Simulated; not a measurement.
NiS (Millerite):

```
CELL_PARAMETERS angstrom
4.80950 2.77677 1.04997
-4.80950 2.77677 1.04997
0.00000 -5.55353 1.04997
ATOMIC_POSITIONS crystal
Ni 0.26362 0.00019 0.00019
Ni 0.00019 0.00019 0.26362
Ni 0.00019 0.26362 0.00019
S 0.39160 0.72880 0.72880
S 0.72880 0.72880 0.39160
S 0.72880 0.39160 0.72880
```

- Program: an electronic-structure code
- Task: relaxation of cell and atoms
- Functional: PBE
- Dispersion: D3(BJ)
- Potentials or basis: built-in PAW
- Cutoff: 420 eV (not typed: the program's choice for these potentials)
- k mesh: 9 × 9 × 9
- Occupations: fermi-dirac, width 0.05 eV
- Spin: collinear spin, ferromagnetic start
- Starting moments: [1.0, 1.0, 1.0, 0.0, 0.0, 0.0] μB

At the start: volume 14.02 Å³/atom.

Problem. How do energy, volume and symmetry change on relaxing?

Solution. It ends after 6 steps and the volume is 13.39 Å³/atom (-4.5 %); space group R3m (No. 160, to 0.05 Å); moment 0.00 μB per cell.

Step by step:
```csv
step,energy change (eV),largest force (eV/Å),volume (Å³)
1,0.0000,0.1423,84.13
2,-0.0554,0.0947,82.14
3,-0.0735,0.0244,80.15
4,-0.0738,0.0112,80.33
5,-0.0738,0.0006,80.33
6,-0.0728,0.0005,80.33
```

Final structure:
```
Ni S
1.0
     4.73114    2.73153    1.03598
    -4.73114    2.73153    1.03598
     0.00000   -5.46305    1.03598
Ni S
3 3
Direct
  0.26862 0.00263 0.00263
  0.00263 0.00263 0.26862
  0.00263 0.26862 0.00263
  0.38815 0.72558 0.72558
  0.72558 0.72558 0.38815
  0.72558 0.38815 0.72558
```

Caveat: the plane-wave basis is chosen anew once the cell has moved, so the energies of steps on either side of that aren't comparable; the starting moments weren't kept.

Time and hardware: the PBE+D3(BJ) cell relaxation behind this (6 atoms in its input) took 95 s of wall time on 2 threads of Intel Xeon 6975P-C (Granite Rapids), with a peak memory of 0.74 GiB. The command was `dft run input.yaml --threads 2 --pin off --max-ram 5632MiB --backend cpu --events-out ev --progress --plain --runs-dir out`. The host was shared, and the program was a development build.
